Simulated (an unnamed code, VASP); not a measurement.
# Cross-check of LaRh between VASP and the unnamed code

Wanted: the spread between two codes on one cell, functional and k mesh. The cell is taken from a series of runs on this material, whose earlier steps may have relaxed, scaled, displaced or heated it; both programs get it as it stands.

Calculated with the unnamed code; plane waves, with VASP 6.6.1 beside it; r2SCAN.

### 1. Starting point

The structure is orthorhombic, space group Cmcm (No. 63). The conventional cell has a = 3.965 Å, b = 11.485 Å, c = 4.148 Å, α = 90.00°, β = 90.00°, γ = 90.00°. Nearest to La lie 7 Rh at 2.93 to 3.28 Å. Nearest to Rh lie 2 Rh at 2.90 Å and 7 La at 2.93 to 3.28 Å. Farther neighbours are not listed.

### 2. The unnamed code: relaxation of cell and atoms, r2SCAN

The unnamed code runs on its default PAW (the set named soft_2) files.

The relaxed volume is the usual yardstick between codes: in a stiff, nearly cubic crystal its relative difference is about their pressure difference at one cell divided by the bulk modulus.

Input file input.yaml:

```yaml
crystal:
  lattice:
    - [1.98258823, -5.742267175, 0.0]
    - [1.98258823, 5.742267175, 0.0]
    - [0.0, 0.0, 4.14756134]
  atoms:
    - { symbol: La, position: [0.861356, 0.138644, 0.75] }
    - { symbol: La, position: [0.138644, 0.861356, 0.25] }
    - { symbol: Rh, position: [0.58839867, 0.41160133, 0.75] }
    - { symbol: Rh, position: [0.41160133, 0.58839867, 0.25] }
kpoints:
  mp_grid: { grid: [10, 10, 8] }
hamiltonian:
  xc: r2scan
scf:
  occupations: { method: gaussian, width: 0.1 }
output:
  forces: true
  stress: true
  eigenvalues: true
basis:
  ecutwfc: 520.0
relax:
  adjacent_minimum: "off"
  f_tol: 0.005
  max_steps: 60
  cell: { stress_tol: 0.03 }
```

Started as:

```
> dft run input.yaml --threads 4 --pin off --max-ram 8192MiB --backend cpu --events-out ev --progress --plain --runs-dir out
```

Numbers of over 12 decimals in the logs are rounded to 6 here.

The program printed:

```text
Engine: dft, aarch64-unknown-linux-gnu
Pseudopotentials: kind: paw
Pseudopotential: La, paw, valence charge 11, recommended cutoff 500 eV (meta_gga), La.paw
Pseudopotential: Rh, paw, valence charge 17, recommended cutoff 500 eV (meta_gga), Rh.paw
Functional definition: r2SCAN
  parameter k0 = 0.174
  parameter k1 = 0.065
  parameter a1 = 4.9479
  exchange = r2scan_x(k0 = k0, k1 = k1, a1 = a1)
  correlation = r2scan_c
Crystal: 4 atoms, lattice volume = 94.436 Å³
Basis set: ecut = 520 eV, 2565 PW (Γ), exchange–correlation on 192×192×128 points (64 copies of the dense FFT grid, shifted against one another)
Bands: 34, of which v1, the nominal top of the filled ones, is band 28 counted from 1 (27 counted from 0)
Symmetry: 8 space group operations
Space group: Cmcm (ITA 63), of the structure as read, at distance tolerance 4.6e-5 Å
k-points: 155 of 800
Non-local potential: La, projectors of the file, l = 0: 3, l = 1: 2, l = 2: 2, l = 3: 3
Non-local potential: Rh, projectors of the file, l = 0: 3, l = 1: 2, l = 2: 2, l = 3: 1
PAW form: soft (Blöchl's): semilocal exchange-correlation on the pseudo side does not see the compensation charge
PAW frozen core: La, regenerated for the run's functional (the file was generated under x = pbe(κ = 0.804, μ = 0.219515), c = pbe(β = 0.066725))
PAW frozen core: Rh, regenerated for the run's functional (the file was generated under x = pbe(κ = 0.804, μ = 0.219515), c = pbe(β = 0.066725))
PAW one-centre angular grid: La, 974 points (default); XC on 160 Gauss nodes
PAW one-centre angular grid: Rh, 590 points (default); XC on 160 Gauss nodes
Initial density: superposition of atomic densities (neutral atoms: chi_scale 0, normalization atom), corrected by the library's trained network
Initial wavefunctions: pseudopotential atomic-orbital guess
Functional: x = r2scan, c = r2scan; τ floored in thin density (d = 2e-4 eV/Å³)
SCF iter   1: F=—  HF=-25362.882858 eV  |F-HF|=—  |Δ(HF+E_count)|=         —  Δρ=1.80e-2  dr2=6.73e-1  dr2_τ=3.74e-2  ethr=1.77e-3  ⟨swp⟩=6.5  Hψ=21437  notcnv=0
preconditioner: auto → Kerker (q_TF=auto, 2.501 Å⁻¹)  [metal: Δε(μ)=0.006 eV  Ē_g=8.849 eV  σ=0.100 eV  W_gap=0.03  n_scr=26 (ndim 8)  ℏωp=22.9 eV  f_vac=0.000  D(μ)=1.36/eV (n_scr^D=4)]
SCF iter   2: F=—  HF=-25362.975187 eV  |F-HF|=—  |Δ(HF+E_count)|=   9.23e-2  Δρ=8.92e-3  dr2=4.86e-2  dr2_τ=2.32e-2  ethr=1.20e-3  ⟨swp⟩=3.2  Hψ=9534  notcnv=0  defer=224
SCF iter   3: F=—  HF=-25362.977628 eV  |F-HF|=—  |Δ(HF+E_count)|=   2.44e-3  Δρ=4.20e-3  dr2=2.51e-2  dr2_τ=3.68e-4  ethr=8.67e-5  ⟨swp⟩=2.1  Hψ=7659  notcnv=0  defer=224
SCF iter   4: F=—  HF=-25362.976123 eV  |F-HF|=—  |Δ(HF+E_count)|=   1.50e-3  Δρ=1.79e-3  dr2=2.78e-3  dr2_τ=2.01e-4  ethr=4.49e-5  ⟨swp⟩=2.2  Hψ=7129  notcnv=0  defer=224
SCF iter   5: F=—  HF=-25362.976553 eV  |F-HF|=—  |Δ(HF+E_count)|=   4.31e-4  Δρ=4.97e-4  dr2=4.96e-4  dr2_τ=6.57e-6  ethr=4.96e-6  ⟨swp⟩=3.0  Hψ=9593  notcnv=0  defer=224
SCF iter   6: F=—  HF=-25362.976636 eV  |F-HF|=—  |Δ(HF+E_count)|=   8.27e-5  Δρ=9.45e-5  dr2=8.97e-6  dr2_τ=6.41e-7  ethr=8.85e-7  ⟨swp⟩=2.0  Hψ=6914  notcnv=0  defer=224
SCF iter   7: F=—  HF=-25362.976644 eV  |F-HF|=—  |Δ(HF+E_count)|=   7.49e-6  Δρ=2.36e-5  dr2=6.45e-7  dr2_τ=1.63e-8  ethr=1.60e-8  ⟨swp⟩=2.0  Hψ=8111  notcnv=0  defer=223
SCF iter   8: F=—  HF=-25362.976644 eV  |F-HF|=—  |Δ(HF+E_count)|=   7.10e-7  Δρ=1.24e-5  dr2=1.92e-7  dr2_τ=1.60e-8  ethr=1.79e-10  ⟨swp⟩=13.8  Hψ=28251  notcnv=0
SCF iter   9: F=-25362.976644 eV  HF=-25362.976644 eV  |F-HF|=9.46e-11  |Δ(HF+E_count)|=   1.10e-8  Δρ=1.66e-6  dr2=3.04e-9  dr2_τ=2.40e-10  ethr=1.79e-10  ⟨swp⟩=4.0  Hψ=19003  notcnv=0
SCF 1 converged in 9 iterations: F = -25362.976644 eV  dr2 = 3.04e-9
  greatest PAW one-centre occupation: 1.000 electrons in one spin orbital (limit 2), on the Rh atom at site 3 (counted from 0), in its partial waves of l = 1
relax step   1: F+E_penalty+E_count = -25362.97664430 eV  Δ(F+E_penalty+E_count) = +0.000e0 eV  max|allowed force component| = 1.994e-2 eV/Å  Δτ_max = 0.0000 Å  P = -0.023 GPa  Ω = 94.436 Å³  (9 SCF iters, dr2 threshold 1.00e-7 eV, accepted)
[...]
relax step   5: F+E_penalty+E_count = -25362.97710342 eV  Δ(F+E_penalty+E_count) = -6.772e-5 eV  max|allowed force component| = 4.509e-3 eV/Å  Δτ_max = 0.0015 Å  P = +0.017 GPa  Ω = 94.437 Å³  energy of the carried Pulay correction = -6.364e-8 eV  (7 SCF iters, dr2 threshold 2.39e-8 eV, accepted)
[...]
relax step   6: F+E_penalty+E_count = -25362.97711689 eV  Δ(F+E_penalty+E_count) = -1.348e-5 eV  max|allowed force component| = 3.471e-4 eV/Å  Δτ_max = 0.0015 Å  P = -0.002 GPa  Ω = 94.480 Å³  energy of the carried Pulay correction = -8.156e-6 eV  (7 SCF iters, dr2 threshold 4.26e-9 eV, accepted)
[...]
relax step   7: F+E_penalty+E_count = -25362.97712383 eV  Δ(F+E_penalty+E_count) = -6.932e-6 eV  max|allowed force component| = 3.295e-4 eV/Å  Δτ_max = 0.0000 Å  P = -0.002 GPa  Ω = 94.480 Å³  stress off target by 4.10e-3 GPa  SCF on the basis re-selected at this cell (its energy is not comparable with the rows above)  (7 SCF iters)
basis re-selected at this cell: Δ(F+E_penalty+E_count) = -6.932e-6 eV, ΔP = -0.000 GPa vs the last step (what re-selecting the basis moved, of the pressure what is left beyond the Pulay correction that the steps carried, after the strain that the cell walked since its last selection, with what the two solves' SCF thresholds leave and, on support functions, any second-order correction that the steps lacked; it is no m [...]
SCF converged after 7 iterations
Free energy (F): -25362.977124 eV
Harris-Foulkes:  -25362.977124 eV  (|F-HF|=1.82e-11)
Internal energy: -25362.969713 eV  (E = F + TS)
E sigma→0 (E₀):  -25362.973419 eV
Entropy (-TS):   -0.007410 eV (-1.853 meV/atom)
Fermi energy:    14.895591 eV
--- Per-component energies (eV) ---
  E_band       = -428.267869
  E_kinetic    = 1540.203435
  E_local      = -5412.507715  (includes V_loc(G=0)·N_el)
  E_nonlocal   = 907.852851
  E_hartree    = 2055.509921
  E_xc         = -699.179104
  E_vxc        = -952.150996  (∫ρ·V_xc dr)
  E_paw        = -18088.543132  (= ΣΔE_a)
  E_vpaw       = -682.680140  (= ΣTr[D̂ρ^β])
  E_aug_tail   = 0.000912  (compensation charges beyond the density's cutoff)
  E_vtau       = 59.993997  (kinetic-family band-sum trace: ∫τ·v_τ [+ j·A + Jᵃ·Aᵃ] dr)
  E_ewald      = -5665.703987
  E_core_change = -0.602894  (= ΣΔE_core)
  E_smearing   = -0.007410  (= −TS)
  E_closure    = 0.000000  (closes the sum)
  Σ components = -25362.977124   (vs F -25362.977124, Δ=0.00e0)
--- Forces (eV/Å), atoms counted from 1 ---
  atom   1  La     0.00000000     0.00018153     0.00000000
  atom   2  La     0.00000000    -0.00018153     0.00000000
  atom   3  Rh     0.00000000    -0.00032950     0.00000000
  atom   4  Rh     0.00000000     0.00032950     0.00000000
  max |Σ_I F_I| component: 5.42e-20 eV/Å
--- Stress (GPa, compression-positive) ---
       -0.004102       0.000000       0.000000
        0.000000       0.001577       0.000000
        0.000000       0.000000      -0.003872
  P = ⅓ Tr σ = -0.0021 GPa (-0.021 kbar)
--- Band table (eV; the first three rows and the last of 155) ---
  k-point 0: bands = [... 24 lower, 13.6144, 13.6386, 13.7391, 14.2763, 16.8228, 16.8461, 17.4167, 17.4466, ... 2 higher]
  k-point 1: bands = [... 24 lower, 13.5813, 13.6766, 13.7901, 14.0321, 16.6392, 16.9039, 17.2032, 17.5441, ... 2 higher]
  k-point 2: bands = [... 24 lower, 13.4123, 13.4991, 13.6112, 14.3294, 16.3300, 16.6209, 17.0330, 17.0371, ... 2 higher]
  k-point 154: bands = [... 24 lower, 13.4153, 13.4153, 13.6463, 13.6463, 15.8465, 15.8465, 17.0547, 17.0547, ... 2 higher]
--- Relaxed structure (6 steps of the walk, 5 accepted, 1 SCFs on fresh bases) ---
  F+E_penalty+E_count = -25362.97712383 eV   max|allowed force component| = 3.295e-4 eV/Å   (the final SCF, on the basis selected at the relaxed cell)
  cell:  # Å, volume = 94.4804 Å³
    - [1.988774, -5.759249, 0.0]
    - [1.988774, 5.759249, 0.0]
    - [0.0, 0.0, 4.124399]
  atoms:
    - { symbol: La, position: [0.861541, 0.138459, 0.75] }
    - { symbol: La, position: [0.138459, 0.861541, 0.250000] }
    - { symbol: Rh, position: [0.588281, 0.411719, 0.75] }
    - { symbol: Rh, position: [0.411719, 0.588281, 0.250000] }
```

The job ended after 2.5 min (4 threads of Arm Neoverse V1, shared host; peak memory 1.1 GiB).

### 3. VASP: relaxation of cell and atoms, r2SCAN

The same cell, functional, mesh and smearing now go to VASP, with its own data sets.

Lines of VASP's logs that name or quote its potential files are left out.

Input file INCAR:

```
SYSTEM = LaRh
PREC = Accurate
ENCUT = 550
EDIFF = 1E-07
NELM = 200
ISMEAR = 0
SIGMA = 0.1
LREAL = .FALSE.
ALGO = Normal
METAGGA = R2SCAN
LASPH = .TRUE.
NBANDS = 32
LORBIT = 11
LWAVE = .FALSE.
LCHARG = .FALSE.
ISIF = 3
IBRION = 2
NSW = 80
EDIFFG = -0.005
GGA_COMPAT = .FALSE.
NELMIN = 4
LMAXMIX = 6
LMIXTAU = .TRUE.
KPAR = 2
```

Input file POSCAR:

```
LaRh
1.0
    1.9825880000     -5.7422670000      0.0000000000
    1.9825880000      5.7422670000      0.0000000000
    0.0000000000      0.0000000000      4.1475610000
La Rh
2 2
Direct
    0.8613559767      0.1386440233      0.7500000000
    0.1386440233      0.8613559767      0.2500000000
    0.5883987108      0.4116012892      0.7500000000
    0.4116012892      0.5883987108      0.2500000000
```

Input file KPOINTS:

```
Automatic mesh
0
Gamma
10 10 8
0 0 0
```

The projector-augmented-wave data sets are La and Rh_pv (PBE family, release 64).

Started as:

```
> mpirun -np 2 vasp_std
```

The program printed:

```text
[banner, memory and clock lines left out]
running    2 mpi-ranks, on    1 nodes
 distrk:  each k-point on    1 cores,    2 groups
 distr:  one band on    1 cores,    1 groups

 POSCAR found type information on POSCAR LaRh
 POSCAR found :  2 types and       4 ions
|                                                                             |
|               ----> ADVICE to this user running VASP <----                  |
|                                                                             |
|     You enforced a specific xc type in the INCAR file but a different       |
|     [... a line on the potential file left out ...]
|     I HOPE YOU KNOW WHAT YOU ARE DOING!                                     |
|                                                                             |

 LDA part: xc-table for (None), standard interpolation
 POSCAR, INCAR and KPOINTS ok, starting setup
 FFT: planning ... GRIDC
 FFT: planning ... GRID_SOFT
 FFT: planning ... GRID
 WAVECAR not read
 entering main loop
       N       E                     dE             d eps       ncg     rms          rms(c)
DAV:   1     0.601153369243E+03    0.60115E+03   -0.25430E+04 11616   0.274E+03
DAV:   2    -0.419662420252E+01   -0.60535E+03   -0.59194E+03 12912   0.527E+02
DAV:   3    -0.106294335929E+03   -0.10210E+03   -0.97752E+02 16528   0.218E+02
DAV:   4    -0.125450679210E+03   -0.19156E+02   -0.16836E+02 19480   0.708E+01
DAV:   5    -0.127175625549E+03   -0.17249E+01   -0.16973E+01 18448   0.215E+01    0.118E+01
DAV:   6    -0.116171717664E+03    0.11004E+02   -0.22148E+01 14784   0.350E+01    0.653E+00
DAV:   7    -0.111799844125E+03    0.43719E+01   -0.57659E+00 17472   0.188E+01    0.276E+00
DAV:   8    -0.110145928542E+03    0.16539E+01   -0.13596E+00 15288   0.966E+00    0.136E+00
DAV:   9    -0.110715454238E+03   -0.56953E+00   -0.12833E+00 15976   0.718E+00    0.187E+00
DAV:  10    -0.110719556851E+03   -0.41026E-02   -0.65351E-01 14496   0.489E+00    0.499E-01
DAV:  11    -0.110859044023E+03   -0.13949E+00   -0.22009E-01 15840   0.347E+00    0.290E-01
DAV:  12    -0.110884243687E+03   -0.25200E-01   -0.29618E-02 17312   0.145E+00    0.400E-01
DAV:  13    -0.110896055994E+03   -0.11812E-01   -0.10931E-02 15192   0.665E-01    0.165E-01
DAV:  14    -0.110897155477E+03   -0.10995E-02   -0.78810E-03 16672   0.443E-01    0.834E-02
DAV:  15    -0.110897233152E+03   -0.77676E-04   -0.18099E-03 14936   0.288E-01    0.278E-02
DAV:  16    -0.110897039913E+03    0.19324E-03   -0.11782E-03 15352   0.253E-01    0.371E-02
DAV:  17    -0.110897742782E+03   -0.70287E-03   -0.26803E-04 16416   0.137E-01    0.937E-03
DAV:  18    -0.110897792865E+03   -0.50084E-04   -0.11239E-04 14744   0.695E-02    0.755E-03
DAV:  19    -0.110897795312E+03   -0.24467E-05   -0.25260E-05 16688   0.416E-02    0.470E-03
DAV:  20    -0.110897799611E+03   -0.42988E-05   -0.43109E-06 15664   0.131E-02    0.144E-03
DAV:  21    -0.110897799610E+03    0.84401E-09   -0.13001E-06 15960   0.768E-03    0.220E-03
DAV:  22    -0.110897799732E+03   -0.12233E-06   -0.15109E-06 11928   0.874E-03    0.813E-04
DAV:  23    -0.110897799807E+03   -0.74725E-07   -0.17761E-07  9736   0.576E-03
   1 F= -.11089780E+03 E0= -.11089436E+03  d E =-.110898E+03
[...]
2 F= -.11089793E+03 E0= -.11089446E+03  d E =-.130096E-03
[...]
3 F= -.11089801E+03 E0= -.11089451E+03  d E =-.209229E-03
[...]
4 F= -.11089803E+03 E0= -.11089453E+03  d E =-.232826E-04
[...]
5 F= -.11089808E+03 E0= -.11089456E+03  d E =-.660809E-04
[...]
6 F= -.11089807E+03 E0= -.11089456E+03  d E =0.343098E-05
 trial-energy change:    0.000003  1 .order    0.000002   -0.000026    0.000030
 step:   0.6966(harm=  0.7583)  dis= 0.00008  next Energy=  -110.898080 (dE=-0.535E-05)
 bond charge predicted
       N       E                     dE             d eps       ncg     rms          rms(c)
DAV:   1    -0.110898562578E+03   -0.49088E-03   -0.10786E-02 12656   0.110E+00    0.164E-01
DAV:   2    -0.110898399702E+03    0.16288E-03   -0.67514E-03 15656   0.612E-01    0.127E-01
DAV:   3    -0.110898082181E+03    0.31752E-03   -0.19955E-03 16736   0.325E-01    0.281E-02
DAV:   4    -0.110898071104E+03    0.11078E-04   -0.18333E-04 16544   0.115E-01    0.983E-03
DAV:   5    -0.110898076895E+03   -0.57912E-05   -0.22123E-05 17352   0.387E-02    0.542E-03
DAV:   6    -0.110898079141E+03   -0.22467E-05   -0.60485E-06 15016   0.156E-02    0.496E-03
DAV:   7    -0.110898080575E+03   -0.14333E-05   -0.16594E-06 14960   0.104E-02    0.120E-03
DAV:   8    -0.110898080584E+03   -0.94633E-08   -0.48666E-07 11336   0.590E-03
   7 F= -.11089808E+03 E0= -.11089456E+03  d E =-.546779E-05
 curvature:  -0.65 expect dE=-0.111E-05 dE for cont linesearch -0.185E-08
 trial: gam= 0.20202 g(F)=  0.995E-06 g(S)=  0.718E-06 ort =-0.277E-06 (trialstep = 0.145E+01)
 search vector abs. value=  0.270E-05
 reached required accuracy - stopping structural energy minimisation
```

Hardware: 2 MPI ranks of Intel Xeon Platinum 8375C at 2.90GHz (Ice Lake), shared host.

[end of part 1 of 2]

[Lines on the potential files, build, host, timing and source positions are cut from VASP's logs without a mark.]

[Logs are printed without paths, hosts, clocks, repeated set-up lines and the standing remarks that a program may print on its own settings, such as how far it seeks lower states.]

[Hosts, paths, dates, database ids (printed as entryN), source tags and the programs' standing remarks are cut or masked in the printed files.]

[VASP runs that did not converge can be left out without a line of their own.]
